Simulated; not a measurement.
# YS (Fm-3m): equation of state

Aim: energy against volume of YS in PBE, for its equilibrium volume and stiffness.

Everything below comes from runs of the program. Logs are shortened: lines on timing, memory, paths and dates and some standing lists are left out, and cuts for length are marked.

## Step 1: The structure

The structure is cubic, space group Fm-3m (No. 225). Conventional cell: a = 5.487 Å, b = 5.487 Å, c = 5.487 Å, α = 90.00°, β = 90.00°, γ = 90.00°. Y (site symmetry m-3m) is surrounded by 6 S at 2.74 Å. S (site symmetry m-3m) is surrounded by 6 Y at 2.74 Å.

## Step 2: Equation of state, PBE

Potentials or basis: all-electron LAPW, scalar-relativistic.

This step only gathers the single runs of the series.

Results:

```yaml
Equilibrium_volume: 21.16 Å³/atom
Bulk_modulus: 94 GPa
Pressure_derivative_of_the_bulk_modulus: 4.3
```

Energy against volume, from the lowest point:
| volume (Å³/atom) | energy (meV/atom) |
| --- | --- |
| 19.414 | 48.82 |
| 19.827 | 27.33 |
| 20.240 | 12.46 |
| 20.653 | 3.55 |
| 21.066 | 0.00 |
| 21.479 | 1.29 |
| 21.892 | 6.93 |

PBE usually gives volumes a little too large and moduli too small. Zero-point motion and thermal expansion aren't in these numbers.

Cost: the PBE equation of state behind this (2 atoms in its input) took 46 s of wall time on one thread of Arm Neoverse V1. The host was shared with other jobs. The program was a development build.
